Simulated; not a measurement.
## SiOs under changes of volume

One of the cells (12.677 Å³/atom); the others are scaled copies at fixed shape and fractional positions:

```
CELL_PARAMETERS angstrom
2.93779 0.00000 0.00000
0.00000 2.93779 0.00000
0.00000 0.00000 2.93779
ATOMIC_POSITIONS crystal
Os 0.00000 0.00000 0.00000
Si 0.50000 0.50000 0.50000
```

The cell comes from a database or a generator and needn't be the stable form of this composition.

| Property | Result |
| --- | --- |
| Program | unnamed code |
| Functional | PBEsol |
| Dispersion | D4 |
| Potentials or basis | all-electron LAPW, scalar-relativistic |
| Cutoff | 253 eV (chosen from the basis error) |
| Basis error allowed | 0.001 eV/atom |
| k mesh | 9 × 9 × 9 |
| Occupations | gaussian, width 0.05 eV |
| Spin | no spin polarisation |

| volume (Å³/atom) | energy over the lowest point (meV/atom) | pressure (GPa) |
| --- | --- | --- |
| 11.917 | 27.28 | 16.5 |
| 12.170 | 7.64 | 8.5 |
| 12.424 | 0.00 | 1.3 |
| 12.677 | 3.07 | -5.1 |
| 12.931 | ? | ? |
| 13.185 | 36.93 | -15.8 |
| 13.438 | 65.59 | -20.1 |

What does the run at 12.931 Å³/atom give?

Energy over the lowest point 15.71 meV/atom; pressure -10.8 GPa.

Worked out: A Birch-Murnaghan fit of order 3 (a polynomial in V^(-2/3)) to the other rows has its minimum at 12.47 Å³/atom with B0 = V·E''(V) = 326 GPa and B' = 4.7. It gives 15.73 meV/atom at 12.931 Å³/atom, against the run's 15.71, and -dE/dV = -10.8 GPa, against -10.8.

Energies are extrapolated to zero smearing.

Caveats: pairwise dispersion overbinds metals, which lowers pressure and volume.

Time and hardware: 7 timed runs behind this (PBEsol+D4 single point; inputs of 2 atoms) needed 18 to 20 s of wall time each (median 19 s), on one thread of Intel Xeon at 2.5 GHz (Skylake/Cascade Lake). Launch command: `dft run input.yaml --threads 1 --pin off --max-ram 3072MiB --backend cpu --events-out ev --progress --plain --runs-dir out`. The hosts were shared, and the program was a development build.
